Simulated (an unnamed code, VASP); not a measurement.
ZrS: VASP beside the unnamed code

File INCAR:

```
PREC     = Accurate       # precision mode
ENCUT    = 520            # plane-wave cutoff, eV
EDIFF    = 1E-7           # SCF threshold, eV
ISMEAR   = -1             # smearing method
SIGMA    = 0.05           # smearing width, eV
LREAL    = False          # projectors in reciprocal space
LASPH    = True           # aspherical terms in the spheres
NELM     = 80             # most SCF steps
ALGO     = Normal         # electronic algorithm
ISIF     = 2              # what is computed and relaxed
LWAVE    = False          # write WAVECAR
LCHARG   = False          # write CHGCAR
GGA      = PS             # functional
NBANDS   = 16             # bands
```

File KPOINTS:

```
Automatic mesh
0
Gamma
  9 9 9
```

POSCAR

```
ZrS
1.0
    0.0000000000      2.6250000000      2.6250000000
    2.6250000000      0.0000000000      2.6250000000
    2.6250000000      2.6250000000      0.0000000000
Zr S
1 1
Direct
    0.0058330000      0.0148380000     -0.0148130000
    0.5021990000      0.4925950000      0.4942900000
```

input.yaml

```yaml
crystal:
  lattice:
    - [0.0, 2.625, 2.625]
    - [2.625, 0.0, 2.625]
    - [2.625, 2.625, 0.0]
  atoms:
    - { symbol: Zr, position: [0.005833, 0.014838, -0.014813] }
    - { symbol: S, position: [0.502199, 0.492595, 0.49429] }
hamiltonian:
  xc: pbesol
  pseudopotentials: { kind: paw }
kpoints:
  mp_grid: { grid: [9, 9, 9] }
scf:
  occupations: { method: fermi_dirac, width: 0.05 }
output:
  forces: true
  stress: true
  eigenvalues: true
```

Change from the starting cell: atoms moved at random, drawn with an rms of 0.05 Å.

Alike in both runs: task single point; functional PBEsol; k mesh 9 × 9 × 9; occupations fermi-dirac, width 0.05 eV; no spin polarisation.

|  | VASP | unnamed code |
| --- | --- | --- |
| version | VASP 6.6.1 | unnamed code |
| potentials or method | VASP PAW PBE potentials, release 64 (Zr_sv, S) | unnamed-code PAW |
| plane-wave cutoff (eV) | 520 | 420 |
| valence electrons in the cell | 18 | 18 |

The unnamed code gave:

| Item | Value |
| --- | --- |
| gap on the k mesh at the Fermi level (eV) | none |
| pressure (GPa) | -6.1 |
| largest component of the traceless stress (GPa) | 0.60 |
| rms of the force components (eV/Å) | 0.201 |

Task: Which values does VASP return?

Result: gap on the k mesh at the Fermi level (eV): none; pressure (GPa): -5.9; largest component of the traceless stress (GPa): 0.61; rms of the force components (eV/Å): 0.205.

Atom by atom the forces differ by 0.003 eV/Å (rms over components). A gap of «none» marks a metal or a gap that the smearing closes. With one functional, cell and mesh, what is left measures potentials, basis and numerics.

Caveats: the PAW data sets were made with another functional, which shifts forces and pressure a little (VASP); the PAW data sets come from PBE, with cores solved anew for the run's functional, which leaves a small shift of forces and pressure (unnamed code).

Time and hardware:

- unnamed code: 32 s of wall time on 1 thread of an Intel Xeon at 2.3 GHz, started by `dft run input.yaml --threads 1 --pin off --max-ram 3584MiB --backend cpu --events-out ev --progress --plain --runs-dir out`.

Each time is that of a single run on a shared host, so it is rough. A run may also have computed things that aren't shown. The unnamed code was a development build. These times show the scale of the cost.
